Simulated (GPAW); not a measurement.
CuO (Tenorite):

```
Cu O
1.0
     2.34185   -1.71130    0.00000
     2.34185    1.71130    0.00000
    -0.85003    0.00000    5.05787
Cu O
2 2
Direct
  0.50000 0.00000 0.50000
  0.00000 0.50000 0.00000
  0.41840 0.58160 0.75000
  0.58160 0.41840 0.25000
```

Base run:

- Program: GPAW 26.7.0
- Functional: PBE
- Potentials or basis: GPAW PAW data sets (gpaw-data 1.2.1)
- Cutoff: 600 eV
- Basis: pw
- k mesh: 8 × 8 × 4
- Occupations: fermi-dirac, width 0.05 eV
- Spin: no spin polarisation

Its results: band gap on the k mesh none (metal or under the smearing width); pressure 4.0 GPa; largest force 0.195 eV/Å.

Question: The run is repeated on the same cell with these changes: cutoff from 600 eV to 650 eV; k mesh from 8 × 8 × 4 to 6 × 6 × 3. What comes out?

Answer: Band gap on the k mesh none (metal or under the smearing width); pressure 6.0 GPa; largest force 0.174 eV/Å.

Caveats: some runs use coarse meshes; with this Cu data set, volumes or pressures lay over 1.5 % or 2 GPa off other programs in two to four cells of ten; the cutoff is short for stress and forces, so pressures can be off by a GPa or more; the run has no spin polarisation; semilocal functionals often make such compounds metallic where correlation or magnetic order opens a gap, which also shifts bond lengths.

Timing: of two timed runs behind this (PBE single point; inputs of 4 atoms), the shorter needed 58 s of wall time and the longer 1.8 min, on one thread of Arm Neoverse V2 or Intel Xeon Platinum 8488C (Sapphire Rapids). The hosts were shared, so the times are rough.
